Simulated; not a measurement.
Input for the program (plane-wave DFT, PAW):

```yaml
crystal:
  lattice:
    - [3.5006045328, 0.0, 0.0]
    - [-1.7503022664, 3.031612454, 0.0]
    - [0.0, 0.0, 9.9378926386]
  atoms:
    - { symbol: Zr, position: [0.0, 0.0, 0.5] }
    - { symbol: Zr, position: [0.66666667, 0.33333333, 0.2831396499] }
    - { symbol: Zr, position: [0.66666667, 0.33333333, 0.7168603501] }
    - { symbol: Sn, position: [0.0, 0.0, 0.0] }
basis:
  ecutwfc: 420
kpoints:
  mp_grid: { grid: [15, 15, 4] }
hamiltonian:
  xc: pbesol
scf:
  occupations: { method: gaussian, width: 0.1 }
output:
  forces: true
  stress: true
  eigenvalues: true
```

Run as
```bash
dft run input.yaml --threads 1 --pin off --max-ram 1331MiB --backend cpu --events-out ev --progress --plain --runs-dir out
```

Level of theory: DFT PBEsol, scalar-relativistic, plane waves, PAW.

Part of what the program printed, abridged (final results; tables in files aren't shown):

```
SCF 1 converged in 7 iterations: F = -18335.098229 eV  dr2 = 2.92e-8
SCF converged after 7 iterations
Free energy (F): -18335.098229 eV
Harris-Foulkes:  -18335.098229 eV  (|F-HF|=2.33e-8)
Internal energy: -18335.069601 eV  (E = F + TS)
E sigma→0 (E₀):  -18335.083915 eV
Entropy (-TS):   -0.028628 eV (-7.157 meV/atom)
Fermi energy:    11.545635 eV
--- Per-component energies (eV) ---
  E_band       = -443.505996
  E_kinetic    = 1178.356648
  E_local      = -3003.456470  (includes V_loc(G=0)·N_el)
  E_nonlocal   = 216.457291
  E_hartree    = 1214.051031
  E_xc         = -856.594796
  E_vxc        = -662.639409  (∫ρ·V_xc dr)
  E_paw        = -12765.925562  (= ΣΔE_a)
  E_vpaw       = -600.324257  (= ΣTr[D̂ρ^β])
  E_aug_tail   = 0.000070  (compensation charges beyond the density's cutoff)
  E_ewald      = -4318.739814
  E_core_change = 0.782001  (= ΣΔE_core)
  E_smearing   = -0.028628  (= −TS)
--- Forces (eV/Å), atoms counted from 1 ---
  atom   1  Zr     0.00000000     0.00000000     0.00000000
  atom   2  Zr     0.00000000     0.00000000    -1.94038875
  atom   3  Zr     0.00000000     0.00000000     1.94038875
  atom   4  Sn     0.00000000     0.00000000     0.00000000
--- Stress (GPa, compression-positive) ---
       -9.815564       0.000000       0.000000
        0.000000      -9.815564       0.000000
        0.000000       0.000000      -2.850103
  P = ⅓ Tr σ = -7.4937 GPa (-74.937 kbar)
--- Band table (eV; the first three rows and the last of 81) ---
  k-point 0: bands = ["-37.4174", "-37.3955", "-36.7064", "-15.8068", "-15.5444", "-15.2699", "-15.2699", "-15.2307", "-15.2307", "-14.6139", "-14.6139", "-14.6102", "-9.6143", "-9.6143", "-9.5165", "-9.4816", "-9.4816", "2.6026", "7.1069", "7.3845", "8.8925", "10.4151", "11.5643", "11.5643", "11.6517", "11.6517", "12.6492", "12.6492", "13.5160", "13.5160"]
  k-point 1: bands = ["-37.4174", "-37.3955", "-36.7064", "-15.8073", "-15.5438", "-15.2699", "-15.2699", "-15.2307", "-15.2307", "-14.6139", "-14.6139", "-14.6104", "-9.6143", "-9.6143", "-9.5165", "-9.4816", "-9.4816", "2.6108", "6.6837", "8.0102", "8.8740", "10.1745", "11.5608", "11.5608", "11.6595", "11.6595", "12.6580", "12.6580", "13.4705", "13.4705"]
  k-point 2: bands = ["-37.4174", "-37.3955", "-36.7064", "-15.8078", "-15.5431", "-15.2699", "-15.2699", "-15.2306", "-15.2306", "-14.6139", "-14.6139", "-14.6106", "-9.6143", "-9.6143", "-9.5164", "-9.4816", "-9.4816", "2.6191", "6.4886", "8.5721", "8.7668", "9.8562", "11.5577", "11.5577", "11.6670", "11.6670", "12.6672", "12.6672", "13.3911", "13.4266"]
  k-point 80: bands = ["-37.3611", "-37.3604", "-36.6929", "-15.7069", "-15.6649", "-15.5636", "-15.4901", "-15.4519", "-15.4508", "-14.7648", "-14.6650", "-14.6345", "-9.5669", "-9.5653", "-9.5151", "-9.5148", "-9.4518", "6.2255", "9.3500", "9.4061", "10.0303", "10.0472", "10.2220", "10.3337", "10.4781", "11.6112", "11.7341", "11.9355", "12.7857", "13.0277"]
```

Self-consistency was reached.

Time and hardware: the PBEsol single point behind this (4 atoms in its input) took 7.1 s of wall time on one thread (processor not recorded). The program was a development build.
